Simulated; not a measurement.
The calculation used an electronic-structure code, DFT, PBE, PAW with the program's default frozen-core files, scalar-relativistic.

Each compound is held at the geometry listed; prototypes and MP cells needn't be known phases (conventional cell, sites, settings):

NaHF2: R-3m, a = 3.39 Å, b = 3.39 Å, c = 13.71 Å, α = 90.00°, β = 90.00°, γ = 120.00°; Na 3a (0.000 0.000 0.000), H 3b (0.667 0.333 0.833), F 6c (0.667 0.333 0.916); MP-relaxed cell mp-27837; 10×10×10 k mesh, smearing 0.03 eV, no spin
InF: F-43m, a = 6.01 Å, b = 6.01 Å, c = 6.01 Å, α = 90.00°, β = 90.00°, γ = 90.00°; In 4a (0.000 0.000 0.000), F 4d (0.250 0.250 0.750); zincblende type, relaxed by us; 13×13×13 k mesh, smearing 0.05 eV, no spin
TlF: F-43m, a = 6.16 Å, b = 6.16 Å, c = 6.16 Å, α = 90.00°, β = 90.00°, γ = 90.00°; Tl 4a (0.000 0.000 0.000), F 4d (0.250 0.250 0.750); zincblende type, relaxed by us; 13×13×13 k mesh, smearing 0.05 eV, no spin
KF: F-43m, a = 5.95 Å, b = 5.95 Å, c = 5.95 Å, α = 90.00°, β = 90.00°, γ = 90.00°; K 4a (0.000 0.000 0.000), F 4d (0.250 0.250 0.750); zincblende type, relaxed by us; 11×11×11 k mesh, smearing 0.05 eV, no spin
LiF: F-43m, a = 4.37 Å, b = 4.37 Å, c = 4.37 Å, α = 90.00°, β = 90.00°, γ = 90.00°; Li 4a (0.000 0.000 0.000), F 4d (0.250 0.250 0.750); zincblende type, relaxed by us; 16×16×16 k mesh, smearing 0.03 eV, no spin

Semilocal functionals give too small gaps and can close them; gaps under 0.4 eV may also close off the mesh.

No spin–orbit coupling, which matters for the heavy atoms here.

**Question.** Order by the Bader charge on F, lowest value first.
A. InF (F-43m)
B. LiF (F-43m)
C. KF (F-43m)
D. NaHF2 (R-3m)
E. TlF (F-43m)

**Answer.** B (-0.90 e), C (-0.87 e), A (-0.85 e), D (-0.81 e), E (-0.80 e).

Time and hardware: 5 timed runs behind this (inputs of 2 to 4 atoms) needed 13 to 24 s of wall time each (median 17 s), on one thread of Intel Xeon 6975P-C (Granite Rapids), where recorded. Launch command of the longest: `dft run input.yaml --threads 1 --pin off --max-ram 4096MiB --backend cpu --events-out ev --progress --plain --runs-dir out`. Some hosts were shared, and the program was a development build.
